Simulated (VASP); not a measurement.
Crystal: BaSn5.

```
Ba Sn
1.0
     5.38735    0.00000    0.00000
    -2.69367    4.66558    0.00000
     0.00000    0.00000    7.31306
Ba Sn
1 5
Direct
  0.00000 0.00000 0.50000
  0.66667 0.33333 0.79599
  0.00000 0.00000 0.00000
  0.66667 0.33333 0.20401
  0.33333 0.66667 0.20401
  0.33333 0.66667 0.79599
```

The cell is a database's computed one.

| Property | Result |
| --- | --- |
| Program | VASP 6.6.1 |
| Task | relaxation of cell and atoms |
| Functional | LDA |
| Potentials or basis | VASP PAW LDA potentials, release 64 (Ba_sv, Sn_d) |
| Cutoff | 600 eV |
| k mesh | 9 × 9 × 5 |
| Occupations | methfessel-paxton, width 0.1 eV |
| Spin | no spin polarisation |

At the start: pressure -3.0 GPa; volume 30.64 Å³/atom.

**Question.** Where does the relaxation end?

**Answer.** Over 8 steps the energy falls by 24.2 meV/atom and the volume is 28.30 Å³/atom (-7.6 %); space group P6/mmm (No. 191, to 0.05 Å).

Step by step:
```csv
step,energy change (eV),largest force (eV/Å),pressure (GPa),volume (Å³)
1,0.0000,0.1167,-3.02,183.81
2,-0.1137,0.2941,0.97,168.87
3,-0.1234,0.1917,-0.03,171.90
4,-0.1306,0.1540,-0.01,171.43
5,-0.1434,0.0427,0.07,170.01
6,-0.1447,0.0060,0.12,169.38
7,-0.1447,0.0031,-0.15,170.25
8,-0.1450,0.0035,0.00,169.81
```

Final structure:
```cif
data_structure
_symmetry_space_group_name_H-M 'P 1'
_symmetry_Int_Tables_number 1
_cell_length_a 5.2979
_cell_length_b 5.2979
_cell_length_c 6.9862
_cell_angle_alpha 90.000
_cell_angle_beta 90.000
_cell_angle_gamma 120.000
_cell_volume 169.81
loop_
_atom_site_label
_atom_site_type_symbol
_atom_site_fract_x
_atom_site_fract_y
_atom_site_fract_z
_atom_site_occupancy
Ba1 Ba 0.00000 0.00000 0.50000 1
Sn1 Sn 0.66667 0.33333 0.79000 1
Sn2 Sn 0.00000 0.00000 0.00000 1
Sn3 Sn 0.66667 0.33333 0.21000 1
Sn4 Sn 0.33333 0.66667 0.21000 1
Sn5 Sn 0.33333 0.66667 0.79000 1
```

Cost: the LDA cell relaxation behind this (6 atoms in its input) needed 13 min of wall time on 2 MPI ranks of AMD EPYC 9R45 (Zen 5). Command: `mpirun -np 2 vasp_std > vasp.out`. The host was shared with other jobs.
